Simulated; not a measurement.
SnP: changes ranked by their effect on the pressure

```
CELL_PARAMETERS angstrom
0.00000 2.77934 2.77934
2.77934 0.00000 2.77934
2.77934 2.77934 0.00000
ATOMIC_POSITIONS crystal
Sn 0.50000 0.50000 0.50000
P 0.00000 0.00000 0.00000
```

Atom numbers follow the list: Sn1, P2.

The conventional cell has a = 5.559 Å, b = 5.559 Å, c = 5.559 Å, α = 90.00°, β = 90.00°, γ = 90.00°. Sn (atom 1) has 6 P at 2.78 Å as nearest neighbours. Around P (atom 2) lie 6 Sn at 2.78 Å.

The cell is the one relaxed in the Materials Project (mp-475), not relaxed further here; entries there can be hypothetical.

The calculation used DFT, PBEsol, all-electron LAPW, scalar-relativistic.

Numerical set-up: a Γ-centred 10×10×10 k mesh, Fermi–Dirac smearing of 0.05 eV, basis error target 0.5 meV/atom, no spin polarisation.

Spin–orbit coupling is off unless a change turns it on.

In this reference run the pressure is -1.8 GPa (positive in compression). Each change below is made alone, on the same k mesh, with fractional coordinates held unless an atom is moved; x, y and z are the Cartesian axes.

(1) One change shifts the pressure by -0.1 GPa. Which?
A. spin-orbit coupling on
B. functional pbe
C. functional r2scan
D. volume scaled by 0.97
E. functional lda
F. volume scaled by 1.03

Answers

(1) A. The others give: volume scaled by 1.03, -2.1 GPa; functional pbe, +3.3 GPa; volume scaled by 0.97, +2.5 GPa; functional r2scan, +1.7 GPa; functional lda, -1.5 GPa.

Cost: 7 timed runs behind this (inputs of 2 atoms) took 6.6 to 98 s of wall time each (median 12 s), on one thread of AMD EPYC 7R43 (Zen 3) or Arm Neoverse V1. Launch command: `dft run input.yaml --threads 1 --pin off --max-ram 2048MiB --backend cpu --events-out ev --progress --plain --runs-dir out`. The hosts were shared, and the program was a development build.
